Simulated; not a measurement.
## Co3Mo under changes of volume

One of the cells (11.691 Å³/atom); the others are scaled copies at fixed shape and fractional positions:

```
Mo Co
1.0
     5.12450    0.00000    0.00000
    -2.56225    4.43795    0.00000
     0.00000    0.00000    4.11250
Mo Co
2 6
Cartesian
  2.5623 1.4793 3.0844
  0.0000 2.9586 1.0281
  1.3116 3.7159 3.0844
  3.8739 0.7221 1.0281
  0.0000 1.4441 3.0844
  1.2506 0.7221 1.0281
  -1.3116 3.7159 3.0844
  2.5622 2.9938 1.0281
```

* Program: an electronic-structure code
* Functional: PBEsol
* Potentials or basis: built-in PAW
* Cutoff: 420 eV (not typed: the program's choice for these potentials)
* k mesh: 6 × 6 × 7
* Occupations: fermi-dirac, width 0.05 eV
* Spin: collinear spin, ferromagnetic start
* Starting moments: [1.0, 1.0, 2.0, 2.0, 2.0, 2.0, 2.0, 2.0] μB

```tsv
volume (Å³/atom)	energy over the lowest point (meV/atom)	pressure (GPa)	moment (μB per cell)	largest force (eV/Å)
10.989	0.00	2.4	1.51	0.140
11.223	0.77	-3.6	1.66	0.115
11.457	9.91	-9.0	1.78	0.093
11.691	26.51	-13.8	1.87	0.073
11.925	?	?	?	?
12.159	78.93	-21.8	2.00	0.037
12.392	113.33	-25.2	2.07	0.020
```

Task: What does the run at 11.925 Å³/atom give?

Result: Energy over the lowest point 49.76 meV/atom; pressure -18.0 GPa; moment 1.94 μB per cell; largest force 0.054 eV/Å.

Worked out: A Birch-Murnaghan fit of order 3 (a polynomial in V^(-2/3)) to the other rows has its minimum at 11.08 Å³/atom with B0 = V·E''(V) = 289 GPa and B' = 4.3 at fixed shape and positions, which overstates the stiffness. It gives 49.74 meV/atom at 11.925 Å³/atom, against the run's 49.76, and -dE/dV = -18.0 GPa, against -18.0. A parabola through the other rows of the moment, of slope 0.307 μB per Å³/atom there, gives 1.95 μB, against the run's 1.94.

Energies are extrapolated to zero smearing.

Caveats: the PAW data sets come from PBE, with cores solved anew for the run's functional, which leaves a small shift of forces and pressure; the starting moments weren't kept.

Timing: 7 timed runs behind this (PBEsol single point; inputs of 8 atoms) took 5.1 to 6.2 s of wall time each (median 5.2 s), on 4 threads of AMD EPYC 9R45 (Zen 5). Launch command: `dft run input.yaml --threads 4 --pin off --max-ram 11264MiB --backend cpu --events-out ev --progress --plain --runs-dir out`. The hosts were shared with other jobs. The program was a development build.
